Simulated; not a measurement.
## CaMgAsO4F: 75As NMR of the central transition

Cell: a structure deposited in the COD, ions relaxed with r2SCAN at fixed cell.

Space group C2/c (No. 15); a = 6.6880, b = 8.9440, c = 7.0446 Å, β = 113.15°.

```csv
site,Wyckoff,site symmetry,x,y,z
Ca,4e,2,0.5000,0.1675,0.7500
Mg,4a,-1,0.5000,0.5000,0.5000
As,4e,2,0.5000,0.8212,0.7500
O7,8f,1,0.6786,0.9377,0.9235
O9,8f,1,0.3863,0.2851,0.3799
F,4e,2,0.5000,0.4180,0.7500
```

One atom of each set is listed; the run and its k-mesh use a cell of 16 atoms with edges of 5.58, 5.58, 7.04 Å.

Level of theory: DFT, r2SCAN, plane waves and PAW, scalar-relativistic, 500 eV cutoff, Γ-centred 4×4×4 k-points, Fermi–Dirac smearing 0.02 eV.

75As has I = 3/2 and Q = 311.0 mb (Pyykkö 2018); at 7.05 T its Larmor frequency is ν₀ = 51.6 MHz. Only the quadrupole interaction is simulated: positions count from each site's isotropic chemical shift, and shift anisotropy, dipolar and J coupling are left out.

**Question.** What does the 75As spectrum (static powder) show for each site?

**Answer.** 

```json
{"site": "As", "first shell": "4 O at 1.69 Å", "C_Q (MHz)": "10.4", "η": "0.88", "P_Q (MHz)": "11.7", "δ_QIS (ppm)": "-1280", "breadth (kHz)": "493"}
```

δ_QIS = −(ν_Q²/30ν₀²)[I(I+1) − 3/4](1 + η²/3) × 10⁶ ppm with ν_Q = 3|C_Q|/[2I(2I−1)]; it falls as 1/B₀² in ppm, and the breadth as 1/B₀ in kHz.

Timing: the run behind this (16 atoms in its input) needed 1.7 min of wall time on 4 threads of Arm Neoverse V1, with a peak memory of 1.5 GiB. Command: `dft run input.yaml --threads 4 --pin off --max-ram 8192MiB --backend cpu --events-out ev --progress --plain --runs-dir out`. The host was shared, and the program was a development build.
